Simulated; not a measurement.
Input and command of a calculation (plane waves; scalar-relativistic PAW potentials unless the input names others):

```yaml
crystal:
  lattice:
    - [4.5730868418, 0.0, 0.0]
    - [0.0, 4.5730868418, 0.0]
    - [0.0, 0.0, 3.1389708183]
  atoms:
    - { symbol: Rh, position: [0.0, 0.0, 0.0] }
    - { symbol: Rh, position: [0.5, 0.5, 0.5] }
    - { symbol: O, position: [0.3068411343, 0.3068411343, 0.0] }
    - { symbol: O, position: [0.1931588657, 0.8068411343, 0.5] }
    - { symbol: O, position: [0.6931588657, 0.6931588657, 0.0] }
    - { symbol: O, position: [0.8068411343, 0.1931588657, 0.5] }
basis:
  ecutwfc: 420
kpoints:
  mp_grid: { grid: [8, 8, 12] }
hamiltonian:
  xc: pbe
scf:
  occupations: { method: gaussian, width: 0.1 }
  max_iter: 50
output:
  forces: true
  eigenvalues: true
  stress: true
relax:
  adjacent_minimum: "off"
  f_tol: 0.01
  max_steps: 2
  cell: { stress_tol: 0.1, fix: [volume] }
```

```bash
dft run input.yaml --threads 1 --pin off --max-ram 2560MiB --backend cpu --events-out ev --progress --plain --runs-dir out
```

Abridged log:
```
The last accepted step is kept in <dir> (removed where the run ends without a failure and the disk answers)
Pseudopotentials: kind: paw
Pseudopotential: Rh, paw, valence charge 17, recommended cutoff 420 eV (normal)
Pseudopotential: O, paw, valence charge 6, recommended cutoff 420 eV (normal)
Functional definition: PBE
Crystal: 6 atoms, lattice volume = 65.646 Å³
Basis set: ecut = 420 eV, 1259 PW (Γ), exchange–correlation on 64×64×48 points (8 copies of the dense FFT grid, shifted against one another)
Bands: 35, of which v1, the nominal top of the filled ones, is band 29 counted from 1 (28 counted from 0)
Symmetry: 16 space group operations
Space group: P42/mnm (ITA 136), of the structure as read, at distance tolerance 4.0e-5 Å
k-points: 105 of 768
Initial density: superposition of atomic densities (neutral atoms: chi_scale 0, normalization atom), corrected by the library's trained network
Initial wavefunctions: pseudopotential atomic-orbital guess
Functional: x = pbe(κ = 0.804, μ = 0.21951497), c = pbe(β = 0.06672455)
SCF iter   1: F=—  HF=-15070.408766 eV  |F-HF|=—  |Δ(HF+E_count)|=         —  Δρ=3.10e-3  dr2=1.65e-3  ethr=1.77e-3  ⟨swp⟩=5.6  Hψ=14167  notcnv=0
SCF iter   2: F=—  HF=-15070.409778 eV  |F-HF|=—  |Δ(HF+E_count)|=   1.01e-3  Δρ=1.62e-3  dr2=5.39e-4  ethr=2.84e-6  ⟨swp⟩=2.5  Hψ=7647  notcnv=0
SCF iter   3: F=—  HF=-15070.409625 eV  |F-HF|=—  |Δ(HF+E_count)|=   1.53e-4  Δρ=3.15e-4  dr2=2.29e-5  ethr=9.29e-7  ⟨swp⟩=2.0  Hψ=6332  notcnv=0
SCF iter   4: F=—  HF=-15070.409558 eV  |F-HF|=—  |Δ(HF+E_count)|=   6.69e-5  Δρ=6.95e-5  dr2=2.49e-6  ethr=3.95e-8  ⟨swp⟩=3.0  Hψ=7076  notcnv=0
SCF iter   5: F=—  HF=-15070.409558 eV  |F-HF|=—  |Δ(HF+E_count)|=   1.03e-7  Δρ=3.23e-5  dr2=4.02e-7  ethr=4.29e-9  ⟨swp⟩=2.6  Hψ=5835  notcnv=0
SCF iter   6: F=—  HF=-15070.409558 eV  |F-HF|=—  |Δ(HF+E_count)|=   4.63e-8  Δρ=1.68e-5  dr2=1.78e-7  ethr=1.72e-10  ⟨swp⟩=7.9  Hψ=13681  notcnv=0
SCF iter   7: F=-15070.409558 eV  HF=-15070.409558 eV  |F-HF|=1.82e-9  |Δ(HF+E_count)|=   1.84e-8  Δρ=2.91e-6  dr2=4.18e-9  ethr=1.72e-10  ⟨swp⟩=4.0  Hψ=11828  notcnv=0
SCF 1 converged in 7 iterations: F = -15070.409558 eV  dr2 = 4.18e-9
relax step   1: F+E_penalty+E_count = -15070.40955794 eV  Δ(F+E_penalty+E_count) = +0.000e0 eV  max|allowed force component| = 4.360e-2 eV/Å  Δτ_max = 0.0000 Å  P = -6.668 GPa  Ω = 65.646 Å³  fix = [volume]  reactions: volume -6.668 GPa (7 SCF iters, dr2 threshold 1.00e-7 eV, accepted)
Basis set: ecut = 420 eV, 1267 PW (Γ), exchange–correlation on 64×64×48 points (8 copies of the dense FFT grid, shifted against one another)
Initial density: handed on by an earlier stage of this run
Initial wavefunctions: those handed on with the density
SCF iter   1: F=—  HF=-15070.410938 eV  |F-HF|=—  |Δ(HF+E_count)|=         —  Δρ=1.17e-3  dr2=1.89e-4  ethr=2.13e-7  ⟨swp⟩=3.0  Hψ=17611  notcnv=0
SCF iter   2: F=—  HF=-15070.410974 eV  |F-HF|=—  |Δ(HF+E_count)|=   3.62e-5  Δρ=3.32e-4  dr2=3.15e-5  ethr=2.13e-7  ⟨swp⟩=2.0  Hψ=6511  notcnv=0
SCF iter   3: F=—  HF=-15070.410906 eV  |F-HF|=—  |Δ(HF+E_count)|=   6.81e-5  Δρ=1.18e-4  dr2=2.94e-6  ethr=5.44e-8  ⟨swp⟩=2.0  Hψ=6474  notcnv=0
SCF iter   4: F=—  HF=-15070.410905 eV  |F-HF|=—  |Δ(HF+E_count)|=   1.33e-6  Δρ=3.18e-5  dr2=5.28e-7  ethr=5.06e-9  ⟨swp⟩=2.7  Hψ=6822  notcnv=0
SCF iter   5: F=—  HF=-15070.410905 eV  |F-HF|=—  |Δ(HF+E_count)|=   5.68e-8  Δρ=1.70e-5  dr2=1.39e-7  ethr=9.11e-10  ⟨swp⟩=1.0  Hψ=3675  notcnv=0
SCF iter   6: F=—  HF=-15070.410905 eV  |F-HF|=—  |Δ(HF+E_count)|=   2.50e-9  Δρ=5.95e-6  dr2=2.18e-8  ethr=2.39e-10  ⟨swp⟩=1.0  Hψ=3675  notcnv=0
SCF iter   7: F=-15070.410905 eV  HF=-15070.410905 eV  |F-HF|=5.82e-11  |Δ(HF+E_count)|=   2.58e-9  Δρ=7.63e-7  dr2=1.82e-10  ethr=1.00e-12  ⟨swp⟩=3.8  Hψ=16400  notcnv=0
SCF 2 converged in 7 iterations: F = -15070.410905 eV  dr2 = 1.82e-10
relax step   2: F+E_penalty+E_count = -15070.41090484 eV  Δ(F+E_penalty+E_count) = -1.347e-3 eV  max|allowed force component| = 3.860e-2 eV/Å  Δτ_max = 0.0017 Å  P = -6.455 GPa  Ω = 65.646 Å³  energy of the carried Pulay correction = -5.557e-17 eV  fix = [volume]  reactions: volume -6.455 GPa (7 SCF iters, accepted)
Step failed. What follows is not a result of the run: it is the report of the last solve that finished, which converged after 7 SCF iterations.
Free energy (F): -15070.410905 eV
Harris-Foulkes:  -15070.410905 eV  (|F-HF|=5.82e-11)
Internal energy: -15070.390379 eV  (E = F + TS)
E sigma→0 (E₀):  -15070.400642 eV
Entropy (-TS):   -0.020526 eV (-3.421 meV/atom)
Fermi energy:    11.635042 eV
--- Forces (eV/Å), atoms counted from 1 ---
  atom   1  Rh     0.00000000     0.00000000     0.00000000
  atom   2  Rh     0.00000000     0.00000000     0.00000000
  atom   3  O      0.03860035     0.03860035     0.00000000
  atom   4  O     -0.03860035     0.03860035     0.00000000
  atom   5  O     -0.03860035    -0.03860035     0.00000000
  atom   6  O      0.03860035    -0.03860035     0.00000000
--- Stress (GPa, compression-positive) ---
       -7.173878       0.000000       0.000000
        0.000000      -7.173878       0.000000
        0.000000       0.000000      -7.460150
  P = ⅓ Tr σ = -7.2693 GPa (-72.693 kbar)
End of that report.
this run last wrote the structure of step 2 to <dir>
```

Find the fault.

The fault is too few relaxation steps (relax.max_steps: 30 → 2, the first being the value of the sound run). Setting it back cures it. The log, from which this was withheld above, says: «Error: variable-cell relaxation did not converge after 2 steps: max|allowed force component| = 3.86e-2 eV/Å (threshold 1.0e-2), largest principal stress residual = 1.91e-1 GPa on the free part of the cell (threshold 1.0e-1). Raise `relax.max_steps` over both its present limit and 2, loosen the thresholds …» The run stopped without converging. A reference run from the same start on usual settings converged, and the end of its own relaxation has pressure -6.39 GPa, largest force 0.000 eV/Å, no gap on the mesh (its cell was held, or driven to that pressure on purpose).

It took 23 s on 1 thread of Arm Neoverse V2, with other jobs on the host, peak memory 0.44 GiB.